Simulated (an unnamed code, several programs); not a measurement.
Cu₃SbSe₄ (started from an entry of an open crystallographic database), relaxed with PBE in the unnamed code (plane waves, PAW): it is tetragonal, I-42m (No. 121); conventional cell a = 5.734 Å, c = 11.391 Å, 23.41 Å³ an atom. Around Cu lie 4 Se at 2.42 Å; around Sb lie 4 Se at 2.66 Å; around Se lie 3 Cu at 2.42 Å and 1 Sb at 2.66 Å. The cell was then scaled with its shape and fractional coordinates held, which makes it stiffer than a relaxed compression. No spin polarisation and no zero-point or thermal motion.

```tsv
V (Å³/atom)	E (meV/atom)
22.005	17.29
22.707	4.09
23.409	0.00
24.814	13.96
```

Q: Pass a cubic E = c₀ + c₁u + c₂u² + c₃u³, with u = V − 23.234 Å³, through these points.

A: c₀ = 0.24, c₁ = -2.786, c₂ = 8.251, c₃ = -0.6273 (meV and Å³).

Q: Where is the minimum, and what bulk modulus follows?

A: dE/du = 0 at u = +0.172, so V₀ = 23.41 Å³. B = V₀ d²E/dV² = 23.41 × (2c₂ + 6c₃u) = 23.41 × 15.854 = 371 meV/Å³, and 1 meV/Å³ is 0.16022 GPa: 59 GPa. A third-order Birch-Murnaghan fit to all five points gives 23.41 Å³ and 59 GPa.

Q: Predict the energy and the pressure at the withheld volume, 24.111 Å³.

A: With u = +0.877: E ≈ 3.72 meV and P = −dE/dV ≈ -1.64 GPa. The run gives 3.69 meV and, from its stress, -1.64 GPa.

Time and hardware: 5 of the runs behind this (PBE single point; inputs of 8 atoms) took 21 to 26 s of wall time each (median 22 s), on 2 threads of Arm Neoverse V1. Launch command: `dft run input.yaml --threads 2 --pin off --max-ram 3686MiB --backend cpu --events-out ev --progress --plain --runs-dir out`. The hosts were shared, and the unnamed code was a development build.
